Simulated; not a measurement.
The system is B2Ru.

```
Ru B
1.0
     2.86500    0.00000    0.00000
     0.00000    4.64500    0.00000
     0.00000    0.00000    4.04500
Ru B
2 4
Direct
  0.50000 0.50000 0.15080
  0.00000 0.00000 0.84920
  0.50000 0.69100 0.63900
  0.50000 0.30900 0.63900
  0.00000 0.19100 0.36100
  0.00000 0.80900 0.36100
```

Base run:

```yaml
Program: an electronic-structure code
Functional: LDA
Potentials_or_basis: all-electron LAPW, scalar-relativistic
Cutoff: 279 eV
Density_cutoff: 1117 eV
Basis_error_allowed: 0.002 eV/atom
k_mesh: 9 × 6 × 7
Occupations: fermi-dirac, width 0.05 eV
Spin: no spin polarisation
```

Its results: pressure -10.5 GPa; largest force 0.458 eV/Å.

**Question.** The run is repeated on the same cell with these changes: functional from LDA to PBEsol. What comes out?

**Answer.** Pressure -4.8 GPa; largest force 0.485 eV/Å.

PBEsol binds less tightly than LDA, so the same cell stands under more pressure.

Not every run made on this cell is shown here.

Wall-clock times with 6 atoms in the input: PBEsol band structure, 22 s; LDA band structure, 25 s. They ran on 4 threads of Arm Neoverse V1. Each time covers all that its run computed. The hosts were shared, and the program was a development build.
